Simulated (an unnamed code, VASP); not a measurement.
This is a calculation of TaS2 for VASP 6.6.1.

INCAR

```
  ALGO = Normal
  EDIFF = 1E-7
  EDIFFG = -0.005
  ENCUT = 600
  GGA = CA
  IBRION = 2
  ISIF = 3
  ISMEAR = -1
  LASPH = T
  LCHARG = F
  LREAL = F
  LWAVE = F
  NELM = 80
  NSW = 40
  PREC = Accurate
  SIGMA = 0.05
```

The input KPOINTS:

```
k-points
0
Gamma
  9 9 5
```

The input POSCAR:

```
TaS2
1.0
    3.3500000000      0.0000000000      0.0000000000
   -1.6750000000      2.9011851027      0.0000000000
    0.0000000000      0.0000000000      5.8600000000
Ta S
1 2
Direct
    0.0000000000      0.0000000000      0.0000000000
    0.6666666667      0.3333333333      0.7500000000
    0.3333333333      0.6666666667      0.2500000000
```

Potentials or basis: VASP PAW LDA potentials, release 64 (Ta_pv, S).

Launch:

```sh
$ cat potpaw_LDA.64/Ta_pv/POTCAR potpaw_LDA.64/S/POTCAR > POTCAR
$ mpirun -np 1 vasp_std > vasp.out
```

Q: Translate it to the unnamed code. Potentials there: unnamed-code PAW.

A: As run (the cutoff follows the program's own potentials):

File input.yaml:

```yaml
crystal:
  lattice:
    - [3.35, 0.0, 0.0]
    - [-1.675, 2.9011851027, 0.0]
    - [0.0, 0.0, 5.86]
  atoms:
    - { symbol: Ta, position: [0.0, 0.0, 0.0] }
    - { symbol: S, position: [0.6666666667, 0.3333333333, 0.75] }
    - { symbol: S, position: [0.3333333333, 0.6666666667, 0.25] }
hamiltonian:
  xc: lda
  pseudopotentials: { kind: paw }
kpoints:
  mp_grid: { grid: [9, 9, 5] }
scf:
  occupations: { method: fermi_dirac, width: 0.05 }
output:
  forces: true
  stress: true
relax:
  f_tol: 0.01
  max_steps: 40
  cell: { stress_tol: 0.05 }
```

Potentials or basis: unnamed-code PAW.

Launch:

```bash
$ dft run input.yaml --threads 2 --pin off --max-ram 5632MiB --backend cpu --events-out ev --progress --plain --runs-dir out
```

Both were run:

|  | VASP | unnamed code | unnamed code less VASP |
| --- | --- | --- | --- |
| relaxed volume (Å³/atom) | 17.98 | 17.94 | -0.035 |
| relaxed cell length with the largest relative difference (Å) | 5.739 | 5.734 | -0.0051 |
| energy change over the relaxation (meV/atom) | -23 | -22 | +0.8 |

The two sets of potentials don't hold the same shells in valence.

Caveats: the plane-wave basis is chosen anew once the cell has moved, so the energies of steps on either side of that aren't comparable (unnamed code); the PAW data sets come from PBE, with cores solved anew for the run's functional, which leaves a small shift of forces and pressure (unnamed code). The runs have no spin-orbit coupling, so splittings on Ta are missing. LDA usually gives volumes a few per cent too small. Zero-point motion and thermal expansion aren't in these numbers.

Cost of the runs:

- unnamed code: 5.1 s of wall time on 2 threads of an Intel Xeon Platinum 8488C (Sapphire Rapids), started by `dft run input.yaml --threads 2 --pin off --max-ram 5632MiB --backend cpu --events-out ev --progress --plain --runs-dir out`.

Each run was timed once on a host shared with other jobs, which can slow it. The unnamed code's time covers its whole relaxation, of 6 steps. The unnamed code was a development build. These times show the scale of the cost.
